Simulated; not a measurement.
**AlRh: squeezing one contact**

The task here is to estimate one member of a computed series from the others.

Method: DFT PBE, with the methods named in each step.

1 further run of the same task is left out (it didn't finish). Runs told in other sessions of the task aren't counted.

### The system as given

The structure is cubic, space group Pm-3m (No. 221). The conventional cell has a = 2.977 Å, b = 2.977 Å, c = 2.977 Å, α = 90.00°, β = 90.00°, γ = 90.00°. Around Al (site symmetry m-3m) lie 8 Rh at 2.58 Å. Rh (site symmetry m-3m) is surrounded by 8 Al at 2.58 Å.

Structure file:

```xyz
2
Lattice="2.9773 0.0000 0.0000 0.0000 2.9773 0.0000 0.0000 0.0000 2.9773" Properties=species:S:1:pos:R:3 pbc="T T T"
Al    0.0000    0.0000    0.0000
Rh    1.4887    1.4887    1.4887
```

Atoms are numbered in the order of the input: Al1, Rh2.

Set-up of the first run:

input.yaml

```yaml
crystal:
  lattice:
    - [2.97732247, 0.0, 0.0]
    - [0.0, 2.97732247, 0.0]
    - [0.0, 0.0, 2.97732247]
  atoms:
    - { symbol: Al, position: [0.0, 0.0, 0.0] }
    - { symbol: Rh, position: [0.5, 0.5, 0.5] }
kpoints:
  mp_grid: { grid: [10, 10, 10] }
scf:
  occupations: { method: fermi_dirac, width: 0.05 }
hamiltonian:
  xc: pbe
  pseudopotentials: { kind: all_electron, lapw: { basis_error: 0.001 } }
output:
  forces: true
  stress: true
  eigenvalues: true
  populations: true
```

The run is started by

```console
$ dft run input.yaml --threads 1 --pin off --max-ram 2048MiB --backend cpu --events-out ev --progress --plain --runs-dir out
```

Steps of the session up to this table: The bond as given, LAPW; Shortest bond scaled by 1, crystal datasets; Shortest bond scaled by 1.1, LAPW; Shortest bond scaled by 1.1, norm-conserving; Shortest bond scaled by 0.94, LAPW; Shortest bond scaled by 0.88, LAPW; Shortest bond scaled by 0.88, norm-conserving; Shortest bond scaled by 0.64, LAPW; Shortest bond scaled by 0.64, crystal datasets.

One of the session's tables, all rows but one given; the rest of the session is left out.

```
              method  length (Å)  force along the bond (eV/Å)  pressure (GPa)  largest force (eV/Å)
                LAPW       1.650                       28.502          102.99                28.502
                LAPW       2.269                        2.549           12.37                 2.549
                LAPW       2.424                        1.081            6.72                 1.081
                LAPW       2.578                        0.000            4.92                 0.000
                LAPW       2.836                       -1.989           10.03                 1.989
                 PAW       1.650                       28.321          102.41                28.321
                 PAW       2.269                        2.550           12.38                 2.550
                 PAW       2.424                        1.081            6.72                 1.081
                 PAW       2.578                        0.000            4.91                 0.000
                 PAW       2.836                       -1.990           10.03                 1.990
PAW (cutoff 1000 eV)       1.650                       28.308          102.35                28.308
    crystal datasets       1.650                       28.503          102.99                28.503
    crystal datasets       2.578                        0.000            4.92                 0.000
     norm-conserving       2.269                        2.564           12.44                 2.564
     norm-conserving       2.836                            ?               ?                     ?
```

**Question.** Estimate the row for norm-conserving, 2.836.

The run gave: force along the bond (eV/Å): -2.003; pressure (GPa): 10.11; largest force (eV/Å): 2.003. In the column «force along the bond (eV/Å)» it is the lowest.

To keep in mind: Warnings in the runs' records: gradients without spin orbit, crystal datasets made.

Cost: 15 timed runs behind this (inputs of 2 atoms) needed 2 s to 2.5 min of wall time each (median 21 s), on one thread of Arm Neoverse V1. The hosts were shared with other jobs. The program was a development build.
